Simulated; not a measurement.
**All-electron card of RbBH$_{4}$**

```
Rb B H
1.0
     2.56715   -2.68395    0.00000
     2.56715    2.68395    0.00000
     0.00000    0.00000    3.90980
Rb B H
1 1 4
Cartesian
  0.0000 0.0000 0.0000
  2.5671 0.0000 1.9549
  3.1884 -0.6441 2.6313
  1.9459 0.6441 2.6313
  1.9459 -0.6441 1.2785
  3.1884 0.6441 1.2785
```

Atoms are numbered in the order listed.

The conventional cell has a = 5.134 Å, b = 5.368 Å, c = 3.910 Å, α = 90.00°, β = 90.00°, γ = 90.00°. Rb (atom 1) is surrounded by 8 H at 2.42 to 2.49 Å. B (atom 2) is surrounded by 4 H at 1.12 Å. Around H (atom 3) lie 1 B at 1.12 Å.

The geometry is COD entry 4315654, unchecked; take it as a test cell.

Methods: DFT, PBE, all-electron LAPW, scalar-relativistic; DFT, PBE, PAW with the program's default frozen-core files, scalar-relativistic.

For LAPW: a Γ-centred 6×6×6 k mesh, Fermi–Dirac smearing of 0.03 eV, basis error target 0.5 meV/atom, no spin polarisation. PAW takes a cutoff of 420 eV at this cell. The runs share mesh, smearing and spin set-up. Values come from LAPW unless marked.

| Quantity | Value |
| --- | --- |
| Pressure at this cell | 22.5 GPa |
| Band gap | 5.38 eV, indirect from Γ to the line A0 (0.479, 0.479, 0.5)–E0 (-0.479, 0.521, 0.5) |
| Stress xx, yy, zz (compression positive) | 26.15, 23.78, 17.49 GPa |
| Largest force | 1.921 eV/Å on H3 |
| Smallest direct gap on the path | 5.49 eV |
| Löwdin charges (with 0.07 e of the cell spilling out of the atomic basis, so their sizes and signs hang on that basis) | Rb1 0.96, B2 -0.78, H3 -0.03 e |
| Bader charges (from the PAW run) | Rb1 +0.81, B2 +1.79, H3 -0.65 e |
| Volume per atom | 8.98 Å³ |

Time and hardware: of two timed runs behind this (inputs of 6 atoms), the shorter took 30 s of wall time and the longer 48 s, on 2 threads (processor not recorded). The program was a development build.
